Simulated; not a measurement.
Crystal: FePt3 (Isoferroplatinum).

```
CELL_PARAMETERS angstrom
3.86400 0.00000 0.00000
0.00000 3.86400 0.00000
0.00000 0.00000 3.86400
ATOMIC_POSITIONS crystal
Pt 0.50000 0.50000 0.00000
Pt 0.50000 0.00000 0.50000
Pt 0.00000 0.50000 0.50000
Fe 0.00000 0.00000 0.00000
```

| Item | Value |
| --- | --- |
| Program | unnamed code |
| Task | relaxation of cell and atoms |
| Functional | BLYP |
| Potentials or basis | built-in PAW |
| Cutoff | 420 eV (not typed: the program's choice for these potentials) |
| k mesh | 7 × 7 × 7 |
| Occupations | fermi-dirac, width 0.05 eV |
| Spin | collinear spin, ferromagnetic start |
| Starting moments | [0.0, 0.0, 0.0, 3.0] μB |

At the start: volume 14.42 Å³/atom.

Question: How do energy, volume and symmetry change on relaxing?

Answer: It ends after 8 steps and the volume is 15.85 Å³/atom (+9.9 %); space group Pm-3m (No. 221, to 0.05 Å); moment 4.38 μB per cell.

The path:
| step | energy change (eV) | largest force (eV/Å) | volume (Å³) |
| --- | --- | --- | --- |
| 1 | 0.0000 | 0.0000 | 57.69 |
| 2 | -0.2706 | 0.0000 | 66.55 |
| 3 | -0.3524 | 0.0000 | 63.93 |
| 4 | -0.3553 | 0.0000 | 63.33 |
| 5 | -0.3553 | 0.0000 | 63.38 |
| 6 | -0.3586 | 0.0000 | 63.38 |
| 7 | -0.3586 | 0.0000 | 63.41 |
| 8 | -0.3586 | 0.0000 | 63.41 |

Final structure:
```
CELL_PARAMETERS angstrom
3.98758 0.00000 0.00000
0.00000 3.98758 0.00000
0.00000 0.00000 3.98758
ATOMIC_POSITIONS crystal
Pt 0.50000 0.50000 0.00000
Pt 0.50000 0.00000 0.50000
Pt 0.00000 0.50000 0.50000
Fe 0.00000 0.00000 0.00000
```

Caveat: the plane-wave basis is chosen anew once the cell has moved, so the energies of steps on either side of that aren't comparable; the PAW data sets come from PBE, with cores solved anew for the run's functional, which leaves a small shift of forces and pressure.

Timing: the BLYP cell relaxation behind this (4 atoms in its input) needed 30 s of wall time on 2 threads of Intel Xeon Platinum 8488C (Sapphire Rapids), with a peak memory of 0.5 GiB. The command was `dft run input.yaml --threads 2 --pin off --max-ram 5632MiB --backend cpu --events-out ev --progress --plain --runs-dir out`. The host was shared with other jobs. The program was a development build.
